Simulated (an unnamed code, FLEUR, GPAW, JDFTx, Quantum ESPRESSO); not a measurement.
# Ge2Mo: 5 runs at one level of theory

```
CELL_PARAMETERS angstrom
-1.66010 1.66010 4.09319
1.66010 -1.66010 4.09319
1.66010 1.66010 -4.09319
ATOMIC_POSITIONS crystal
Mo 0.00000 0.00000 0.00000
Ge 0.33833 0.33833 0.00000
Ge 0.66167 0.66167 0.00000
```

The cell comes from a database or a generator and needn't be the stable form of this composition.

Alike in all runs: task single point; functional PBEsol; k mesh 11 × 11 × 11; occupations fermi-dirac, width 0.05 eV; no spin polarisation; no spin-orbit coupling. Pressure is positive in compression and, in plane waves, holds the error of the finite cutoff.

```
                                        program and potentials  plane-wave cutoff (eV)                                      notes  pressure (GPa)  largest force (eV/Å)
               unnamed, all-electron LAPW, scalar-relativistic                       -                                          -           -2.26                 0.062
             GPAW, PAW data sets generated for this functional                     600  7.33 valence electrons an atom on average           -2.48                 0.074
                             Quantum ESPRESSO, GBRV 1.5 PBEsol                     612    14 valence electrons an atom on average           -2.75                 0.060
JDFTx, PseudoDojo-SR-PBEsol-0.4.1-standard with smoothed tails                    1088    14 valence electrons an atom on average           -2.10                 0.069
                                    FLEUR, all-electron, FLAPW                       -                                          -               -                 0.064
```

Force on atom 2 (Ge), eV/Å:

```tsv
program and potentials	x	y	z
unnamed code, all-electron LAPW, scalar-relativistic	0.000	0.000	-0.062
GPAW, PAW data sets generated for this functional	0.000	0.000	-0.074
Quantum ESPRESSO, GBRV 1.5 PBEsol	0.000	0.000	-0.060
JDFTx, PseudoDojo-SR-PBEsol-0.4.1-standard with smoothed tails	0.000	0.000	-0.069
FLEUR, all-electron, FLAPW	0.000	0.000	-0.064
```

The pressure spans -2.75 (Quantum ESPRESSO, GBRV 1.5 PBEsol) to -2.10 GPa (JDFTx, PseudoDojo-SR-PBEsol-0.4.1-standard with smoothed tails), with all-electron results at -2.26.

The functional is the same throughout but for its coding, so the spread measures potentials, basis and numerics; runs on potential files found faulty are left out.

Wall times with 3 atoms in the input: PBEsol single point in the unnamed code, 41 s on 2 threads. The hosts were shared, and the unnamed code was a development build. Quantum ESPRESSO was version 7.5.
